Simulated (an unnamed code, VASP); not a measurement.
## NbH2 in VASP and in the unnamed code

INCAR

```
PREC = Accurate ; ENCUT = 520
EDIFF = 1E-6 ; ISMEAR = 0
SIGMA = 0.1 ; LREAL = F
LASPH = T ; NELM = 80
ALGO = Fast ; ISIF = 2
LWAVE = F ; LCHARG = T
GGA = PE ; IVDW = 12
LELF = T ; LVHAR = T
NBANDS = 14
```

File KPOINTS:

```
Automatic mesh
0
Gamma
  16 16 16
```

File POSCAR:

```
NbH2
1.0
    0.0000000000      2.2526905535      2.2526905535
    2.2526905535      0.0000000000      2.2526905535
    2.2526905535      2.2526905535      0.0000000000
Nb H
1 2
Direct
    0.0000000000      0.0000000000      0.0000000000
    0.2500000000      0.2500000000      0.2500000000
    0.7500000000      0.7500000000      0.7500000000
```

Input for the unnamed code:

```yaml
crystal:
  lattice:
    - [0.0, 2.2526905535, 2.2526905535]
    - [2.2526905535, 0.0, 2.2526905535]
    - [2.2526905535, 2.2526905535, 0.0]
  atoms:
    - { symbol: Nb, position: [0.0, 0.0, 0.0] }
    - { symbol: H, position: [0.25, 0.25, 0.25] }
    - { symbol: H, position: [0.75, 0.75, 0.75] }
basis:
  ecutwfc: 420
kpoints:
  mp_grid: { grid: [16, 16, 16] }
hamiltonian:
  xc: pbe
  dispersion: d3bj
scf:
  occupations: { method: gaussian, width: 0.1 }
output:
  forces: true
  eigenvalues: true
  stress: true
```

Alike in both runs: task single point; functional PBE; dispersion D3(BJ); k mesh 16 × 16 × 16; occupations gaussian, width 0.1 eV; no spin polarisation.

|  | VASP | unnamed code |
| --- | --- | --- |
| version | VASP 6.6.1 | unnamed code |
| potentials or method | VASP PAW PBE potentials, release 64 (Nb_sv, H) | scalar-relativistic, plane waves, PAW |
| plane-wave cutoff (eV) | 520 | 420 |
| valence electrons in the cell | 15 | 15 |

The unnamed code gave:

* gap on the k mesh at the Fermi level (eV): none
* pressure (GPa): 0.0

What did VASP give for the same quantities?

gap on the k mesh at the Fermi level (eV): none; pressure (GPa): -0.5.

A gap of «none» marks a metal or a gap that the smearing closes.

Caveats: pairwise dispersion overbinds metals, which lowers pressure and volume.

How long it took:

|  | VASP | unnamed code |
| --- | --- | --- |
| wall time | not given | 2 s |
| run on | 1 core | 1 thread |
| processor | Intel Xeon 6975P-C (Granite Rapids) | AMD EPYC 7R43 (Zen 3) |
| launch command | `mpirun -np 1 vasp_std > vasp.out` | `dft run input.yaml --threads 1 --pin off --max-ram 2560MiB --backend cpu --events-out ev --progress --plain --runs-dir out` |

Each time is that of a single run on a host shared with other jobs, which can slow it. A run may also have computed things that aren't shown. The unnamed code was a development build.
